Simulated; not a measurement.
**Property card for GeF4**

Method: DFT PBE+D3(BJ), scalar-relativistic, plane waves, PAW.

Settings: cutoff 420 eV, Γ-centred mesh 6×6×6 on the computed 5-atom cell, Gaussian smearing of 0.02 eV; no spin polarisation.

The structure is relaxed at this level of theory with its symmetry kept. Whether it is the stable form of this composition wasn't checked.

The structure is cubic, space group I-43m (No. 217). Conventional cell: a = 5.579 Å, b = 5.579 Å, c = 5.579 Å, α = 90.00°, β = 90.00°, γ = 90.00°. Around Ge (site symmetry -43m) lie 4 F at 1.71 Å. F (site symmetry 3m) has 1 Ge at 1.71 Å as nearest neighbours.

| Property | Result |
| --- | --- |
| Volume per atom | 17.36 Å³ |
| Kohn–Sham band gap | 5.48 eV |
| Löwdin character of the top 1 eV of the valence band | F 2p 99 % |
| Löwdin character of the lowest 1 eV of the conduction band | Ge 4s 55 %, F 2p 31 % |
| Bader charges (e) | Ge (1 in the cell) 2.62, F (4 in the cell) -0.66 |

Timing: the PBE+D3(BJ) single point behind this (5 atoms in its input) took 54 s of wall time on one thread (processor not recorded). The program was a development build.
